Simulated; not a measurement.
LaNiC2:

```
CELL_PARAMETERS angstrom
3.99680 0.00000 0.00000
0.00000 2.26940 3.05973
0.00000 -2.26940 3.05973
ATOMIC_POSITIONS crystal
La 0.00000 0.00054 0.00054
Ni 0.50000 0.61158 0.61158
C 0.50000 0.15180 0.45108
C 0.50000 0.45108 0.15180
```

The cell is a database's computed one.

A run of the program on this cell left the log below. Logs are shortened: lines on timing, memory, paths and dates and some standing lists are left out, and cuts for length are marked.

```text
Warning: RAYON_NUM_THREADS=2 ignored (pool sized by the plan → 2); use --threads N
Engine: dft, aarch64-unknown-linux-gnu
Pseudopotentials: kind: paw
Pseudopotential: La, paw, valence charge 11, recommended cutoff 420 eV (normal), La.paw
Pseudopotential: Ni, paw, valence charge 18, recommended cutoff 420 eV (normal), Ni.paw
Pseudopotential: C, paw, valence charge 4, recommended cutoff 420 eV (normal), C.paw
Functional definition: PBE
  parameter kappa = 0.804
  parameter beta = 0.06672455060314922
  exchange = pbe_x(kappa = kappa, mu = beta*pi^2/3)
  correlation = pbe_c(beta = beta)
Crystal: 4 atoms, lattice volume = 55.506 Å³
Basis set: ecut = 420 eV, 1109 PW (Γ), exchange–correlation on 54×54×54 points (8 copies of the dense FFT grid, shifted against one another)
Bands: 23, of which v1, the nominal top of the filled ones, is band 19 counted from 1 (18 counted from 0)
Symmetry: 4 space group operations
Space group: Amm2 (ITA 38), of the structure as read, at distance tolerance 3.8e-5 Å
Magnetic group: BNS 38.187 (UNI 285), of the structure as read, at distance tolerance 3.8e-5 Å
k-points: 27 of 125 (time reversal used)
Non-local potential: La, projectors of the file, l = 0: 3, l = 1: 2, l = 2: 2, l = 3: 3
Non-local potential: Ni, projectors of the file, l = 0: 3, l = 1: 2, l = 2: 3, l = 3: 1
Non-local potential: C, projectors of the file, l = 0: 2, l = 1: 2, l = 2: 1
PAW form: soft (Blöchl's): semilocal exchange-correlation on the pseudo side does not see the compensation charge
PAW one-centre angular grid: La, 590 points (default); XC on 64 Gauss nodes
PAW one-centre angular grid: Ni, 590 points (default); XC on 64 Gauss nodes
PAW one-centre angular grid: C, 110 points (default); XC on 64 Gauss nodes
Initial density: superposition of atomic densities (chi_scale 0.1, normalization cell, long waves kept (reshape's long-wave potential 0.00 eV rms))
Starting moments: Σ|m| = 1 μB on 1 of 4 sites
Initial wavefunctions: pseudopotential atomic-orbital guess
Functional: x = pbe(κ = 0.804, μ = 0.2195149727645171), c = pbe(β = 0.06672455060314922)
[... 20 lines left out ...]
SCF converged after 14 iterations
Magnetization: -0.0000 μB (18.5000 up, 18.5000 down)
Absolute magnetization: 0.0000 μB (∫|ρ↑−ρ↓|, with the PAW one-centre terms)
Spin contamination: 0.0000 ħ² per cell (⟨S²⟩ above its minimum at these occupations)
Per-site moments (μB) at R_I (Å): [(-7.918221210280079e-7, 1.1554026693572625), (1.454130687144393e-6, 0.8123968862961206), (-1.578476889945213e-7, 0.5603217040177236), (-1.5784768901622678e-7, 0.5603217040177236)]
Free energy (F): -12592.718328 eV
Harris-Foulkes:  -12592.718328 eV  (|F-HF|=3.09e-9)
Internal energy: -12592.697272 eV  (E = F + TS)
E sigma→0 (E₀):  -12592.707800 eV
Entropy (-TS):   -0.021056 eV (-5.264 meV/atom)
Fermi energy:    13.802387 eV
--- Per-component energies (eV) ---
  E_band       = -346.531448
  E_kinetic    = 652.796311
  E_local      = -5275.586960  (includes V_loc(G=0)·N_el)
  E_nonlocal   = 783.070722
  E_hartree    = 2234.570384
  E_xc         = -321.426475
  E_vxc        = -377.594268  (∫ρ·V_xc dr)
  E_paw        = -7242.397463  (= ΣΔE_a)
  E_vpaw       = -598.353659  (= ΣTr[D̂ρ^β])
  E_aug_tail   = 0.000489  (compensation charges beyond the density's cutoff)
  E_ewald      = -3423.724282
  E_smearing   = -0.021056  (= −TS)
  E_closure    = -0.000000  (closes the sum)
  Σ components = -12592.718328   (vs F -12592.718328, Δ=0.00e0)
--- Forces (eV/Å), atoms counted from 1 ---
  atom   1  La     0.00000000     0.00000000    -0.05877705
  atom   2  Ni     0.00000000     0.00000000     0.14265538
  atom   3  C      0.00000000    -0.09826605    -0.04194433
  atom   4  C      0.00000000     0.09826605    -0.04194433
  max |Σ_I F_I| component: 1.03e-5 eV/Å
--- Stress (GPa, compression-positive) ---
        1.028238       0.000000       0.000000
        0.000000       2.246877       0.000000
        0.000000       0.000000       1.949683
  P = ⅓ Tr σ = 1.7416 GPa (17.416 kbar)
--- Band table (eV; the first three rows and the last of 54) ---
  k-point 0 ↑: bands = ["-90.0580", "-50.5819", "-50.5539", "-50.2266", "-18.7014", "-2.4576", "-2.3360", "-2.2414", "-1.4225", "5.9044", "7.5844", "8.8174", "9.9235", "10.5662", "11.2041", "11.5435", "12.1053", "12.7938", "14.1271", "14.2843", "14.6772", "15.7753", "16.1605"]
  k-point 1 ↑: bands = ["-90.0580", "-50.5819", "-50.5540", "-50.2266", "-18.6769", "-2.8597", "-2.4100", "-2.2116", "-1.0500", "5.6003", "7.7487", "9.2069", "9.4916", "10.8404", "11.2741", "11.4366", "11.5519", "12.5108", "14.1001", "14.7242", "14.8986", "15.9142", "16.1339"]
  k-point 2 ↑: bands = ["-90.0580", "-50.5820", "-50.5541", "-50.2266", "-18.6368", "-3.4138", "-2.3306", "-2.1945", "-0.6753", "5.1804", "8.1553", "8.8911", "9.4485", "10.5606", "11.2292", "11.2726", "11.7314", "12.4505", "13.9618", "14.5369", "15.7563", "15.9010", "16.1973"]
  k-point 26 ↓: bands = ["-90.0580", "-50.5821", "-50.5543", "-50.2267", "-18.5497", "-2.9845", "-2.8293", "-2.6123", "-1.0713", "5.4565", "7.4873", "8.9463", "9.2609", "10.7516", "11.0919", "11.5366", "11.6829", "12.2798", "13.8388", "15.3901", "15.9358", "16.0250", "16.0481"]
```

Problem. Write the input and the command behind it.

Solution. Single point with PBE, collinear spin, ferromagnetic start. The files as run (others can give the same):

input.yaml
```yaml
crystal:
  lattice:
    - [3.99680262, 0.0, 0.0]
    - [0.0, 2.26940313, 3.0597332]
    - [0.0, -2.26940313, 3.0597332]
  atoms:
    - { symbol: La, position: [0.0, 0.00053969, 0.00053969] }
    - { symbol: Ni, position: [0.5, 0.61157844, 0.61157844], spin: 1.0 }
    - { symbol: C, position: [0.5, 0.15180245, 0.45107842] }
    - { symbol: C, position: [0.5, 0.45107842, 0.15180245] }
hamiltonian:
  xc: pbe
  pseudopotentials: { kind: paw }
magnetization:
  spin_polarized: true
kpoints:
  mp_grid: { grid: [5, 5, 5] }
scf:
  occupations: { method: fermi_dirac, width: 0.05 }
output:
  forces: true
  stress: true
  eigenvalues: true
  write_density: true
  write_potential: true
  elf: true
  volumetric_format: npy
```

Potentials or basis: built-in PAW.
Launch:
```console
$ dft run input.yaml --threads 2 --pin off --max-ram 5120MiB --backend cpu --events-out ev --progress --plain --runs-dir out
```

Caveat: the starting moments weren't kept.

Time and hardware: the PBE single point behind this (4 atoms in its input) took 9.9 s of wall time on 2 threads of Arm Neoverse V1, with a peak memory of 0.41 GiB. The host was shared, and the program was a development build.
